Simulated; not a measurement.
# CdO: pressure against volume

CdO, P6_3mc, a = 3.670 Å, c = 5.795 Å. This isn't the usual stable structure of the compound. The program: PBE, PAW, 420 eV, Γ-centred 15×15×8 mesh on 4 atoms, Gaussian smearing 0.10 eV; no spin polarisation. Shape and atoms are relaxed at each volume; pressure is positive in compression.

```
V (Å³/atom) P (GPa)
     16.395        ?
     16.902     0.00
     17.409    -2.52
     17.916    -4.66
     18.592    -7.02
```

Problem. Take V0 = 16.902 Å³/atom, fit the third-order Birch–Murnaghan form to the other rows, and predict the missing pressure.

Solution. With the Eulerian strain f = ½[(V0/V)^(2/3) − 1] and y = P/[3f(1 + 2f)^(5/2)], the form is the line y = B0 + 1.5 B0 (B0′ − 4) f. Rows (f, y): -0.00976, 90.4; -0.01905, 89.9; -0.03078, 89.1. Means f = -0.01986, y = 89.800; Σ(Δf)² = 0.0002219, ΣΔfΔy = 0.01379; the slope is their ratio. y = 91.03 + 62.12 f GPa, so B0 = 91.0 GPa and B0′ = 4 + 2 × (62.12)/(3 × 91.03) = 4.45. At V = 16.395, f = 0.01026, y = 91.67 and P = 2.97 GPa. The run gave 2.92 GPa, so the fit is 0.05 GPa too high, a small miss on the scale of the series. The form still works here, 86 % of the fitted range beyond its end.

Wall-clock times with 4 atoms in the input, where recorded: PBE cell relaxation, 58 s on 4 threads of Intel Xeon Platinum 8259CL (Skylake/Cascade Lake); PBE fixed-volume relaxation (4 runs), 99 s to 4.7 min each on one thread of Arm Neoverse N1. The times give a sense of scale, and aren't a controlled comparison. The hosts were shared with other jobs. The program was a development build.
